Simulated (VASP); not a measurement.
# TiH (P6_3/mmc) in VASP: reference runs

How does TiH come out in PBE? The cell is run as given and disturbed.

Everything below comes from runs of VASP 6.6.1. Logs are shortened: lines on timing, memory, paths and dates and some standing lists are left out, and cuts for length are marked.

### 1 The structure

Symmetry: P6_3/mmc, No. 194, hexagonal system. The conventional cell has a = 2.878 Å, b = 2.878 Å, c = 5.263 Å, α = 90.00°, β = 90.00°, γ = 120.00°. Ti (site symmetry -3m) has 6 H at 2.12 Å as nearest neighbours. H (site symmetry -6m2) is surrounded by 6 Ti at 2.12 Å.

The cell comes from a database or a generator and needn't be the stable form of this composition.

### 2 Single point, PBE

INCAR

```
  ALGO = Normal
  EDIFF = 1E-7
  ENCUT = 520
  GGA = PE
  ISIF = 2
  ISMEAR = -1
  LASPH = True
  LCHARG = False
  LREAL = False
  LWAVE = False
  NBANDS = 21
  NELM = 60
  PREC = Accurate
  SIGMA = 0.05
```

KPOINTS

```
k-points
0
Gamma
  11 11 5
```

POSCAR

```
TiH
1.0
    2.8775815179      0.0000000000      0.0000000000
   -1.4387907589      2.4920586959      0.0000000000
    0.0000000000      0.0000000000      5.2632940000
Ti H
2 2
Direct
    0.0000000000      0.0000000000      0.5000000000
    0.0000000000      0.0000000000      0.0000000000
    0.3333333333      0.6666666667      0.2500000000
    0.6666666667      0.3333333333      0.7500000000
```

Potentials or basis: VASP PAW PBE potentials, release 64 (Ti_sv, H).

Command:

```
$ cat potpaw_PBE.64/Ti_sv/POTCAR potpaw_PBE.64/H/POTCAR > POTCAR
$ mpirun -np 1 vasp_std > vasp.out
```

OUTCAR:

```text
EDIFF = 1E-7
   ENCUT = 520
   GGA = PE
   ISIF = 2
   ISMEAR = -1
   LASPH = True
   LREAL = False
   NELM = 60
   PREC = Accurate

 ion  position               nearest neighbor table
   1  0.000  0.000  0.500-   2 2.63   2 2.63
   2  0.000  0.000  0.000-   1 2.63   1 2.63
   3  0.333  0.667  0.250-
   4  0.667  0.333  0.750-

  LATTYP: Found a hexagonal cell.
 ALAT       =     2.8775815179
 C/A-ratio  =     1.8290686006

  Lattice vectors:

 A1 = (   2.8775815179,   0.0000000000,   0.0000000000)
 A2 = (  -1.4387907589,   2.4920586959,   0.0000000000)
 A3 = (   0.0000000000,   0.0000000000,   5.2632940000)

Analysis of symmetry for initial positions (statically):
=====================================================================
 Subroutine PRICEL returns:
 Original cell was already a primitive cell.

 Routine SETGRP: Setting up the symmetry group for a
 hexagonal supercell.

 Subroutine GETGRP returns: Found 24 space group operations
 (whereof 12 operations were pure point group operations)
 out of a pool of 24 trial point group operations.

The static configuration has the point symmetry D_3d.
 The point group associated with its full space group is D_6h.

Analysis of symmetry for dynamics (positions and initial velocities):
=====================================================================
 Subroutine PRICEL returns:
 Original cell was already a primitive cell.

 Routine SETGRP: Setting up the symmetry group for a
 hexagonal supercell.

 Subroutine GETGRP returns: Found 24 space group operations
 (whereof 12 operations were pure point group operations)
 out of a pool of 24 trial point group operations.

The dynamic configuration has the point symmetry D_3d.
 The point group associated with its full space group is D_6h.

 Subroutine INISYM returns: Found 24 space group operations
 (whereof 12 operations are pure point group operations),
 and found     1 'primitive' translations

----------------------------------------------------------------------------------------

                                     Primitive cell

  volume of cell :      37.7436

  direct lattice vectors                    reciprocal lattice vectors
     2.877581518  0.000000000  0.000000000     0.347514047  0.200637329  0.000000000
    -1.438790759  2.492058696  0.000000000     0.000000000  0.401274658  0.000000000
     0.000000000  0.000000000  5.263294000     0.000000000  0.000000000  0.189995087

  length of vectors
     2.877581518  2.877581518  5.263294000     0.401274658  0.401274658  0.189995087

  position of ions in fractional coordinates (direct lattice)
     0.000000000  0.000000000  0.500000000
     0.000000000  0.000000000  0.000000000
     0.333333333  0.666666667  0.250000000
     0.666666667  0.333333333  0.750000000

  ion indices of the primitive-cell ions
   primitive index   ion index
                 1           1
                 2           2
                 3           3
                 4           4

----------------------------------------------------------------------------------------

 KPOINTS: k-points

Automatic generation of k-mesh.
 Grid dimensions read from file:
 generate k-points for:   11   11    5

 Generating k-lattice:

  Cartesian coordinates                     Fractional coordinates (reciprocal lattice)
     0.031592186  0.018239757  0.000000000     0.090909091  0.000000000  0.000000000
     0.000000000  0.036479514  0.000000000     0.000000000  0.090909091  0.000000000
     0.000000000  0.000000000  0.037999017     0.000000000  0.000000000  0.200000000

  Length of vectors
     0.036479514  0.036479514  0.037999017

  Shift w.r.t. Gamma in fractional coordinates (k-lattice)
     0.000000000  0.000000000  0.000000000

 Subroutine IBZKPT returns following result:
 ===========================================

 Found     48 irreducible k-points:

 Following reciprocal coordinates:
            Coordinates               Weight
  0.000000  0.000000  0.000000      1.000000
  0.090909  0.000000  0.000000      6.000000
  0.181818 -0.000000  0.000000      6.000000
  0.272727  0.000000  0.000000      6.000000
  0.363636  0.000000  0.000000      6.000000
  0.454545 -0.000000  0.000000      6.000000
[... 16 lines left out ...]
  0.090909  0.090909  0.200000     12.000000
  0.181818  0.090909  0.200000     24.000000
 [... further k-points ...]
   k-points           NKPTS =     48   k-points in BZ     NKDIM =     48   number of bands    NBANDS=     21
   number of dos      NEDOS =    301   number of ions     NIONS =      4
   total plane-waves  NPLWV =  23040
   dimension x,y,z NGX =    24 NGY =   24 NGZ =   40
   dimension x,y,z NGXF=    48 NGYF=   48 NGZF=   80
   ions per type =               2   2
   NGX,Y,Z   is equivalent  to a cutoff of  13.87, 13.87, 12.63 a.u.
   NGXF,Y,Z  is equivalent  to a cutoff of  27.73, 27.73, 25.27 a.u.
 SYSTEM =  unknown system
   PREC   = accura    normal or accurate (medium, high low for compatibility)
   ISTART =      0    job   : 0-new  1-cont  2-samecut
   ICHARG =      2    charge: 1-file 2-atom 10-const
   ISPIN  =      1    spin polarized calculation?
   LNONCOLLINEAR =      F non collinear calculations
   LSORBIT =      F    spin-orbit coupling
   LASPH  =      T    aspherical Exc in radial PAW
   ENCUT  =  520.0 eV  38.22 Ry    6.18 a.u.   5.35  5.35  9.79*2*pi/ulx,y,z
   NELM   =     60;   NELMIN=  2; NELMDL= -5     # of ELM steps
   EDIFF  = 0.1E-06   stopping-criterion for ELM
   LREAL  =      F    real-space projection
   EDIFFG = 0.1E-05   stopping-criterion for IOM
   NSW    =      0    number of steps for IOM
   IBRION =     -1    ionic relax: 0-MD 1-quasi-New 2-CG
   NFREE  =      0    steps in history (QN), initial steepest desc. (CG)
   ISIF   =      2    stress and relaxation
   ISYM   =      2    0-nonsym 1-usesym 2-fastsym
   POTIM  = 0.5000    time-step for ionic-motion
   TEBEG  =    0.0;   TEEND  =   0.0 temperature during run
   PSTRESS=    0.0 pullay stress
   NELECT =      26.0000    total number of electrons
   NUPDOWN=      -1.0000    fix difference up-down
   EMIN   =  10.00;   EMAX   =-10.00  energy-range for DOS
   EFERMI =   0.00;   METHOD = LEGACY
   ISMEAR =    -1;   SIGMA  =   0.05  broadening in eV -4-tet -1-fermi 0-gaus
   EFERMI_NEDOS =   21; number of points for ismear=-14 and -15
   IALGO  =     38    algorithm
   IMIX   =      4    mixing-type and parameters
     AMIX     =   0.40;   BMIX     =  1.00
     AMIX_MAG =   1.60;   BMIX_MAG =  1.00
  volume/ion in A,a.u.               =       9.44        63.68
  Fermi-wavevector in a.u.,A,eV,Ry     =   1.445833  2.732228 28.442065  2.090433
  Thomas-Fermi vector in A             =   2.563970
   LORBIT       =      0    0 simple, 1 ext, 2 COOP (PROOUT), +10 PAW based schemes
   GGA     = PE    functional components
   LHFCALC =     F    Hartree Fock is set to
   AEXX    =    0.0000 exact exchange contribution
   IVDW    =     0    specifies the selected vdW correction
   LEPSILON=     F    determine dielectric tensor
   LRPA    =     F    only Hartree local field effects (RPA)
 non-spin polarized calculation
  energy-cutoff  :      520.00
  volume of cell :       37.74
 maximum number of plane-waves:      1051
 NGX is ok and might be reduce to    24
   NGX = 11   NGY = 11   NGZ = 19

 number of electron      25.9999992 magnetization

 Free energy of the ion-electron system (eV)
  ---------------------------------------------------
  ext. energy  EPLUGINS =         0.00000000
  ---------------------------------------------------
  free energy    TOTEN  =       -23.00891064 eV

  energy without entropy =      -22.97967139  energy(sigma->0) =      -22.99429102

 E-fermi :   8.6713     XC(G=0): -11.6833

 val. band max:        8.6679646765   @ k =   0.2727   0.1818   0.2000
 cond. band min:       8.6717880487   @ k =   0.0909   0.0909   0.4000
 fundamental gap:      0.0038233721
 Fermi energy:         8.6713226115

 k-point     1 :       0.0000    0.0000    0.0000
  band No.  band energies     occupation
      1     -48.1977      2.00000
      2     -48.0659      2.00000
      3     -24.8965      2.00000
      4     -24.1586      2.00000
      5     -24.1586      2.00000
      6     -24.0741      2.00000
[... 13 lines left out ...]
     20      12.0770      0.00000
     21      15.2945      0.00000

 k-point     2 :       0.0909    0.0000    0.0000
  band No.  band energies     occupation
      1     -48.1899      2.00000
      2     -48.0587      2.00000
      3     -24.8855      2.00000
      4     -24.2095      2.00000
      5     -24.1697      2.00000
      6     -24.1193      2.00000
[... 13 lines left out ...]
     20      12.0510      0.00000
     21      15.2785      0.00000

 k-point     3 :       0.1818   -0.0000    0.0000
  band No.  band energies     occupation
      1     -48.1689      2.00000
      2     -48.0392      2.00000
      3     -24.8560      2.00000
      4     -24.3443      2.00000
      5     -24.2395      2.00000
      6     -24.1994      2.00000
[... 13 lines left out ...]
     20      11.9822      0.00000
     21      15.2166      0.00000
[... 457 lines left out ...]
 k-point    23 :       0.0909    0.0909    0.2000
  band No.  band energies     occupation
      1     -48.1633      2.00000
      2     -48.0580      2.00000
      3     -24.7827      2.00000
      4     -24.2901      2.00000
      5     -24.2086      2.00000
      6     -24.1850      2.00000
[... 13 lines left out ...]
     20      11.7437      0.00000
     21      15.1023      0.00000

 k-point    24 :       0.1818    0.0909    0.2000
  band No.  band energies     occupation
      1     -48.1392      2.00000
      2     -48.0353      2.00000
      3     -24.7502      2.00000
      4     -24.4347      2.00000
      5     -24.3406      2.00000
      6     -24.2267      2.00000
[... 13 lines left out ...]
     20      11.6195      0.00000
     21      15.1384      0.00000

 [... further k-points ...]

------------------------ aborting loop because EDIFF is reached ----------------------------------------

  FORCE on cell =-STRESS in cart. coord.  units (eV):
  Direction    XX          YY          ZZ          XY          YZ          ZX
  --------------------------------------------------------------------------------------
  -------------------------------------------------------------------------------------
  Total       -0.2811693     -0.2811693      0.2988052     -0.0000000      0.0000000      0.0000000
  in kB      -11.9353462    -11.9353462     12.6839702     -0.0000000      0.0000000      0.0000000
  external PRESSURE =      -3.7289074 kB  Pullay stress =       0.0000000 kB

 VOLUME and BASIS-vectors are now :
 -----------------------------------------------------------------------------
  energy-cutoff  :      520.00
  volume of cell :       37.74
      direct lattice vectors                 reciprocal lattice vectors
     2.877581518  0.000000000  0.000000000     0.347514047  0.200637329  0.000000000
    -1.438790759  2.492058696  0.000000000     0.000000000  0.401274658  0.000000000
     0.000000000  0.000000000  5.263294000     0.000000000  0.000000000  0.189995087

 POSITION                                       TOTAL-FORCE (eV/Angst)
 -----------------------------------------------------------------------------------
      0.00000      0.00000      2.63165        -0.000000      0.000000      0.000000
      0.00000      0.00000      0.00000        -0.000000      0.000000      0.000000
     -0.00000      1.66137      1.31582         0.000000     -0.000000     -0.000000
      1.43879      0.83069      3.94747        -0.000000      0.000000      0.000000
 -----------------------------------------------------------------------------------
    total drift:                               -0.000000      0.000000      0.000000

  FREE ENERGIE OF THE ION-ELECTRON SYSTEM (eV)
  ---------------------------------------------------
  free  energy   TOTEN  =       -23.0089106430 eV

  energy  without entropy=      -22.9796713888  energy(sigma->0) =      -22.99429102
```

It took 34 s on 1 thread of Intel Xeon Platinum 8259CL at 2.50GHz (Skylake/Cascade Lake), shared host; peak memory 0.17 GiB.

Results:

* Free energy: -23.0089 eV
* Pressure: -0.4 GPa
* Band gap on the k mesh: none (metal or under the smearing width)

Stress tensor (GPa, compression positive):
```
-1.19  0.00  0.00
 0.00 -1.19  0.00
 0.00  0.00  1.27
```

Levels at points of the mesh, in eV from the Fermi level:
| k point | band 9 | band 10 | band 11 | band 12 | band 13 | band 14 | band 15 | band 16 | band 17 | band 18 |
| --- | --- | --- | --- | --- | --- | --- | --- | --- | --- | --- |
| (0.00, 0.00, 0.00) | -9.56 | -5.88 | -2.82 | -1.70 | 0.38 | 0.38 | 1.07 | 1.07 | 1.40 | 1.40 |

### 3 Single point, PBE (atoms moved at random, drawn with an rms of 0.05 Å)

INCAR

```
SYSTEM = TiH
ALGO = Normal
EDIFF = 1E-7
ENCUT = 520
GGA = PE
ISIF = 2
ISMEAR = -1
LASPH = .TRUE.
LCHARG = .FALSE.
LREAL = .FALSE.
LWAVE = .FALSE.
NBANDS = 21
NELM = 100
PREC = Accurate
SIGMA = 0.05
```

KPOINTS

```
k-points
0
G
  11 11 5
  0 0 0
```

POSCAR

```
TiH
1.0
    2.8775815179      0.0000000000      0.0000000000
   -1.4387907589      2.4920586959      0.0000000000
    0.0000000000      0.0000000000      5.2632940000
Ti H
2 2
Direct
   -0.0068680000      0.0019490000      0.5060830000
    0.0009000000     -0.0038610000     -0.0022740000
    0.3239960000      0.6533850000      0.2519110000
    0.6505150000      0.3466130000      0.7584550000
```

Potentials or basis: VASP PAW PBE potentials, release 64 (Ti_sv, H).

Command:

```
$ cat potpaw_PBE.64/Ti_sv/POTCAR potpaw_PBE.64/H/POTCAR > POTCAR
$ mpirun -np 1 vasp_std > vasp.out
```

OUTCAR:

```text
SYSTEM = TiH
   EDIFF = 1E-7
   ENCUT = 520
   GGA = PE
   ISIF = 2
   ISMEAR = -1
   LASPH = .TRUE.
   LREAL = .FALSE.
   NELM = 100
   PREC = Accurate

 ion  position               nearest neighbor table
   1  0.993  0.002  0.506-   2 2.59   2 2.68
   2  0.001  0.996  0.998-   1 2.59   1 2.68
   3  0.324  0.653  0.252-
   4  0.651  0.347  0.758-

  LATTYP: Found a hexagonal cell.
 ALAT       =     2.8775815179
 C/A-ratio  =     1.8290686006

  Lattice vectors:

 A1 = (   2.8775815179,   0.0000000000,   0.0000000000)
 A2 = (  -1.4387907589,   2.4920586959,   0.0000000000)
 A3 = (   0.0000000000,   0.0000000000,   5.2632940000)

Analysis of symmetry for initial positions (statically):
=====================================================================
 Subroutine PRICEL returns:
 Original cell was already a primitive cell.

 Routine SETGRP: Setting up the symmetry group for a
 hexagonal supercell.

 Subroutine GETGRP returns: Found  1 space group operations
 (whereof  1 operations were pure point group operations)
 out of a pool of 24 trial point group operations.

[... 166 lines left out ...]

 E-fermi :   8.6671     XC(G=0): -11.6819

 val. band max:        8.6660919621   @ k =   0.4545   0.0909   0.0000
 cond. band min:       8.6695972029   @ k =   0.0909   0.0909   0.4000
 fundamental gap:      0.0035052408
 Fermi energy:         8.6671436671

 k-point     1 :       0.0000    0.0000    0.0000
  band No.  band energies     occupation
      1     -48.1994      2.00000
      2     -48.0646      2.00000
      3     -24.9007      2.00000
      4     -24.1607      2.00000
      5     -24.1601      2.00000
      6     -24.0743      2.00000
[... 565 lines left out ...]
     20      11.8970      0.00000
     21      15.1360      0.00000

 [... further k-points ...]

------------------------ aborting loop because EDIFF is reached ----------------------------------------

  FORCE on cell =-STRESS in cart. coord.  units (eV):
  Direction    XX          YY          ZZ          XY          YZ          ZX
  --------------------------------------------------------------------------------------
  -------------------------------------------------------------------------------------
  Total       -0.2745942     -0.2151128      0.3792346      0.0306501      0.0002165     -0.0022964
  in kB      -11.6562375     -9.1313143     16.0981154      1.3010666      0.0091909     -0.0974810
  external PRESSURE =      -1.5631454 kB  Pullay stress =       0.0000000 kB

 VOLUME and BASIS-vectors are now :
 -----------------------------------------------------------------------------
  energy-cutoff  :      520.00
  volume of cell :       37.74
      direct lattice vectors                 reciprocal lattice vectors
     2.877581518  0.000000000  0.000000000     0.347514047  0.200637329  0.000000000
    -1.438790759  2.492058696  0.000000000     0.000000000  0.401274658  0.000000000
     0.000000000  0.000000000  5.263294000     0.000000000  0.000000000  0.189995087

 POSITION                                       TOTAL-FORCE (eV/Angst)
 -----------------------------------------------------------------------------------
      2.85501      0.00486      2.66366        -0.096765      0.012050     -0.420338
     -1.43065      2.48244      5.25133        -0.064967      0.003120      0.525018
     -0.00776      1.62827      1.32588        -0.006120      0.092447     -0.009496
      1.37321      0.86378      3.99197         0.167853     -0.107617     -0.095184
 -----------------------------------------------------------------------------------
    total drift:                                0.000012     -0.000036     -0.000347

  FREE ENERGIE OF THE ION-ELECTRON SYSTEM (eV)
  ---------------------------------------------------
  free  energy   TOTEN  =       -22.9891313132 eV

  energy  without entropy=      -22.9598943275  energy(sigma->0) =      -22.97451282
```

OSZICAR:

```text
N       E                     dE             d eps       ncg     rms          rms(c)
DAV:   1     0.273717063902E+03    0.27372E+03   -0.13331E+04 12734   0.150E+03
DAV:   2     0.856093389562E+00   -0.27286E+03   -0.26660E+03 13091   0.430E+02
DAV:   3    -0.241900198877E+02   -0.25046E+02   -0.24413E+02 22202   0.117E+02
DAV:   4    -0.254024356206E+02   -0.12124E+01   -0.12041E+01 15784   0.229E+01
DAV:   5    -0.254539612957E+02   -0.51526E-01   -0.51517E-01 18372   0.399E+00    0.144E+01
DAV:   6    -0.229756273745E+02    0.24783E+01   -0.87969E+00 15903   0.276E+01    0.371E+00
DAV:   7    -0.230093998137E+02   -0.33772E-01   -0.11589E+00 17185   0.869E+00    0.266E+00
DAV:   8    -0.229798650132E+02    0.29535E-01   -0.72347E-01 18860   0.587E+00    0.201E+00
DAV:   9    -0.229883230343E+02   -0.84580E-02   -0.14534E-01 16576   0.369E+00    0.411E-01
DAV:  10    -0.229890564858E+02   -0.73345E-03   -0.15012E-02 16452   0.117E+00    0.158E-01
DAV:  11    -0.229891405713E+02   -0.84085E-04   -0.12581E-03 15437   0.335E-01    0.650E-02
DAV:  12    -0.229891356781E+02    0.48932E-05   -0.20054E-04 16992   0.139E-01    0.252E-02
DAV:  13    -0.229891314684E+02    0.42097E-05   -0.17941E-05 15116   0.448E-02    0.591E-03
DAV:  14    -0.229891310221E+02    0.44623E-06   -0.17694E-06 16737   0.147E-02    0.176E-03
DAV:  15    -0.229891312611E+02   -0.23891E-06   -0.93071E-08 10016   0.269E-03    0.687E-04
DAV:  16    -0.229891313132E+02   -0.52137E-07   -0.24675E-08  8773   0.184E-03
   1 F= -.22989131E+02 E0= -.22974513E+02  d E =-.292370E-01
```

Run time: 3.7 min. Hardware: 1 thread of Intel Xeon Platinum 8259CL at 2.50GHz (Skylake/Cascade Lake), shared host; peak memory 0.32 GiB.

Results:

```yaml
Free_energy: -22.9891 eV
Pressure: -0.2 GPa
Largest_force: 0.529 eV/Å
Band_gap_on_the_k_mesh: none (metal or under the smearing width)
```

Forces on the atoms (eV/Å):
```
Ti  -0.097  0.012 -0.420
Ti  -0.065  0.003  0.525
H   -0.006  0.092 -0.009
H    0.168 -0.108 -0.095
```
